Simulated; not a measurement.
Input and command of a calculation (plane waves; scalar-relativistic PAW potentials unless the input names others):

```yaml
crystal:
  lattice:
    - [3.52135982, 0.00193738, -0.01517654]
    - [-1.73058999, 3.14302908, -0.02680523]
    - [-0.94618053, -0.69240071, 3.96491993]
  atoms:
    - { symbol: Re, position: [0.0644015677, 0.3159307853, 0.4914095721] }
    - { symbol: Re, position: [0.9355984323, 0.6840692147, 0.5085904279] }
    - { symbol: Re, position: [0.4869516685, 0.2910297035, 0.4972573513] }
    - { symbol: Re, position: [0.5130483315, 0.7089702965, 0.5027426487] }
    - { symbol: Se, position: [0.2581151108, 0.3842389349, 0.2464212338] }
    - { symbol: Se, position: [0.7418848892, 0.6157610651, 0.7535787662] }
    - { symbol: Se, position: [0.7283215464, 0.3416753684, 0.2753715574] }
    - { symbol: Se, position: [0.2716784536, 0.6583246316, 0.7246284426] }
    - { symbol: Se, position: [0.2189574303, 0.1086644567, 0.6916762117] }
    - { symbol: Se, position: [0.7810425697, 0.8913355433, 0.3083237883] }
    - { symbol: Se, position: [0.7493844692, 0.135926091, 0.6674393563] }
    - { symbol: Se, position: [0.2506155308, 0.864073909, 0.3325606437] }
basis:
  ecutwfc: 420
kpoints:
  mp_grid: { grid: [6, 6, 4] }
hamiltonian:
  xc: pbe
scf:
  occupations: { method: gaussian, width: 0.02 }
  max_iter: 80
output:
  forces: true
  eigenvalues: true
  stress: true
```

```bash
dft run input.yaml --threads 8 --pin off --max-ram 20480MiB --backend cpu --events-out ev --progress --plain --runs-dir out
```

Abridged log:
```
Basis set: ecut = 420 eV, 837 PW (Γ), exchange–correlation on 48×48×60 points (8 copies of the dense FFT grid, shifted against one another)
Bands: 113, of which v1, the nominal top of the filled ones, is band 94 counted from 1 (93 counted from 0)
Symmetry: 2 space group operations
k-points: 76 of 144
SCF iter   1: F=—  HF=-92028.232824 eV  |F-HF|=—  |Δ(HF+E_count)|=         —  Δρ=6.29e0  dr2=1.65e4  ethr=1.77e-3  ⟨swp⟩=84.6  Hψ=283482  notcnv=1  defer=912
SCF iter   2: F=—  HF=-93800.437997 eV  |F-HF|=—  |Δ(HF+E_count)|=    1.77e3  Δρ=6.85e0  dr2=4.01e4  ethr=1.77e-3  ⟨swp⟩=46.0  Hψ=411139  notcnv=4466  defer=1441  recentre
SCF iter   3: F=—  HF=-87703.966108 eV  |F-HF|=—  |Δ(HF+E_count)|=    6.10e3  Δρ=2.59e0  dr2=5.19e3  ethr=1.77e-3  ⟨swp⟩=41.4  Hψ=237076  notcnv=11  defer=1436
SCF iter   4: F=—  HF=-85730.517101 eV  |F-HF|=—  |Δ(HF+E_count)|=    1.97e3  Δρ=9.60e-1  dr2=5.93e2  ethr=1.77e-3  ⟨swp⟩=19.9  Hψ=97919  notcnv=0  defer=1033
automatic band count: iteration 4 solves 109 bands in place of 113: the levels show a gap, and the empty bands left out lie too high to hold charge; the band table lists the bands solved (type scf.n_extra_bands for more)
SCF iter   5: F=—  HF=-85520.275060 eV  |F-HF|=—  |Δ(HF+E_count)|=    2.10e2  Δρ=3.65e-1  dr2=2.95e1  ethr=1.77e-3  ⟨swp⟩=13.9  Hψ=63973  notcnv=0  defer=747
automatic band count: iteration 5 solves 113 bands in place of 109: the levels no longer show a gap clear of their residuals, so the SCF keeps every band
SCF iter   6: F=—  HF=-85518.759423 eV  |F-HF|=—  |Δ(HF+E_count)|=    1.52e0  Δρ=1.38e-1  dr2=1.20e1  ethr=1.77e-3  ⟨swp⟩=6.3  Hψ=29598  notcnv=0  defer=940
SCF iter   7: F=—  HF=-85516.016401 eV  |F-HF|=—  |Δ(HF+E_count)|=    2.74e0  Δρ=6.01e-2  dr2=2.35e0  ethr=1.77e-3  ⟨swp⟩=5.8  Hψ=20291  notcnv=0  defer=945
SCF iter   8: F=—  HF=-85515.509784 eV  |F-HF|=—  |Δ(HF+E_count)|=   5.07e-1  Δρ=2.30e-2  dr2=2.41e-1  ethr=1.25e-3  ⟨swp⟩=4.9  Hψ=15109  notcnv=0  defer=939
SCF iter   9: F=—  HF=-85515.458409 eV  |F-HF|=—  |Δ(HF+E_count)|=   5.14e-2  Δρ=9.47e-3  dr2=5.86e-2  ethr=1.28e-4  ⟨swp⟩=5.0  Hψ=22527  notcnv=0  defer=945
SCF iter  10: F=—  HF=-85515.449169 eV  |F-HF|=—  |Δ(HF+E_count)|=   9.24e-3  Δρ=3.07e-3  dr2=4.09e-3  ethr=3.12e-5  ⟨swp⟩=5.0  Hψ=24025  notcnv=0  defer=945
SCF iter  11: F=—  HF=-85515.450047 eV  |F-HF|=—  |Δ(HF+E_count)|=   8.79e-4  Δρ=1.38e-3  dr2=7.67e-4  ethr=2.18e-6  ⟨swp⟩=6.5  Hψ=27061  notcnv=0  defer=944
SCF iter  12: F=—  HF=-85515.449976 eV  |F-HF|=—  |Δ(HF+E_count)|=   7.17e-5  Δρ=4.89e-4  dr2=1.14e-4  ethr=4.08e-7  ⟨swp⟩=5.6  Hψ=22294  notcnv=0  defer=944
SCF iter  13: F=—  HF=-85515.449969 eV  |F-HF|=—  |Δ(HF+E_count)|=   6.48e-6  Δρ=1.86e-4  dr2=1.06e-5  ethr=6.08e-8  ⟨swp⟩=6.7  Hψ=24333  notcnv=1  defer=944
SCF iter  14: F=—  HF=-85515.449955 eV  |F-HF|=—  |Δ(HF+E_count)|=   1.47e-5  Δρ=7.75e-5  dr2=1.80e-6  ethr=5.63e-9  ⟨swp⟩=9.4  Hψ=29500  notcnv=0  defer=944
SCF iter  15: F=—  HF=-85515.449955 eV  |F-HF|=—  |Δ(HF+E_count)|=   6.14e-7  Δρ=2.34e-5  dr2=2.24e-7  ethr=9.55e-10  ⟨swp⟩=9.9  Hψ=26138  notcnv=0  defer=944
SCF iter  16: F=-85515.449955 eV  HF=-85515.449955 eV  |F-HF|=3.97e-8  |Δ(HF+E_count)|=   2.05e-7  Δρ=9.39e-6  dr2=4.71e-8  ethr=5.32e-11  ⟨swp⟩=57.2  Hψ=164108  notcnv=0
SCF 1 converged in 16 iterations: F = -85515.449955 eV  dr2 = 4.71e-8
SCF converged after 16 iterations
Free energy (F): -85515.449955 eV
Harris-Foulkes:  -85515.449955 eV  (|F-HF|=3.97e-8)
Internal energy: -85515.449038 eV  (E = F + TS)
E sigma→0 (E₀):  -85515.449497 eV
Entropy (-TS):   -0.000918 eV (-0.076 meV/atom)
Fermi energy:    86.582572 eV
--- Forces (eV/Å), atoms counted from 1 ---
  atom   1  Re   -96.44933130  -105.16633565   -30.83461909
  atom   2  Re    96.44933130   105.16633565    30.83461909
  atom   3  Re    82.24906996  -202.91484392   -14.32224935
  atom   4  Re   -82.24906996   202.91484392    14.32224935
  atom   5  Se   -11.14743164    -9.59929736  -476.78870295
  atom   6  Se    11.14743164     9.59929736   476.78870295
  atom   7  Se    12.07320443   -72.09185215  -413.07151199
  atom   8  Se   -12.07320443    72.09185215   413.07151199
  atom   9  Se     1.89035067   -76.99872986   345.88230957
  atom  10  Se    -1.89035067    76.99872986  -345.88230957
  atom  11  Se    -1.54003658   -19.98926127   284.25438802
  atom  12  Se     1.54003658    19.98926127  -284.25438802
--- Stress (GPa, compression-positive) ---
    12069.805689       8.620873     -27.391085
        8.620827   11961.512786     -76.177872
      -27.390855     -76.177709   10014.082425
  P = ⅓ Tr σ = 11348.4670 GPa (113484.670 kbar)
```

**Question.** The run was meant for a cell not far from equilibrium. Find the fault.

**Answer.** The fault is a lattice far too small (lattice vectors times 0.529). Setting it back cures it. The run converged all the same, with an energy at zero smearing 142.9 eV/atom above the reference's, pressure 11348.47 GPa, largest force 477.016 eV/Å, no gap on the mesh, so convergence alone doesn't show that an input is right. A reference run of the cell with lattice vectors 6.6544 0.0037 -0.0287; -3.2703 5.9395 -0.0507; -1.7880 -1.3084 7.4926 Å and the atoms in their places converged, and the end of its own relaxation has pressure 0.00 GPa, largest force 0.004 eV/Å, gap on the mesh 1.20 eV.

It took 37 s on 8 threads of Arm Neoverse V1, with other jobs on the host, peak memory 0.87 GiB.